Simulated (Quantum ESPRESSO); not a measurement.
# Mn3Si in Quantum ESPRESSO: the effect of Hubbard term

Mn3Si:

```
Mn Si
1.0
     0.00000    2.86100    2.86100
     2.86100    0.00000    2.86100
     2.86100    2.86100    0.00000
Mn Si
3 1
Cartesian
  4.2915 4.2915 4.2915
  1.4305 1.4305 1.4305
  2.8610 2.8610 2.8610
  0.0000 0.0000 0.0000
```

Alike in all runs:

| Property | Result |
| --- | --- |
| Program | Quantum ESPRESSO 7.5 |
| Task | projected density of states |
| Functional | PBEsol |
| Potentials or basis | GBRV 1.5 PBEsol |
| Cutoff | 612 eV |
| Density cutoff | 4898 eV |
| k mesh | 7 × 7 × 7 |
| Occupations | fermi-dirac, width 0.05 eV |
| Spin | collinear spin, ferromagnetic start |
| Starting moments | [4.0, 4.0, 4.0, 0.0] μB |
| Hubbard projectors | ortho-atomic |
| Mixing beta | 0.3 |
| Most SCF iterations | 120 |
| SCF threshold | 8e-10 Ry |
| Dos occupations | tetrahedra_opt |

```csv
Hubbard term,pressure (GPa),moment (μB)
none,-15.8,1.01
Mn d U = 1 eV,-0.6,6.89
Mn d U = 2 eV,14.5,8.97
Mn d U = 3 eV,26.6,10.03
Mn d U = 4 eV,36.9,10.82
Mn d U = 5 eV,41.7,11.02
Mn d U = 6 eV,?,?
Mn d U = 8 eV,65.2,12.29
```

Task: What does the run with Hubbard term Mn d U = 6 eV give?

Result: Pressure 49.8 GPa; moment 11.50 μB.

Worked out: A parabola through the other rows of the pressure, of slope 7.14 GPa per eV there, gives 52.9 GPa, against the run's 49.8. A parabola through the other rows of the moment, of slope 0.134 μB per eV there, gives 12.59 μB, against the run's 11.50.

Caveats: the U is typed as a test and isn't derived for this compound (some runs); the pressure on the cell as given is tens of GPa (some runs).

Timing: 8 timed runs behind this (inputs of 4 atoms) needed 1.9 to 4.5 min of wall time each (median 2 min), on 2 MPI ranks of Arm Neoverse V2. The hosts were shared, so the times are rough.
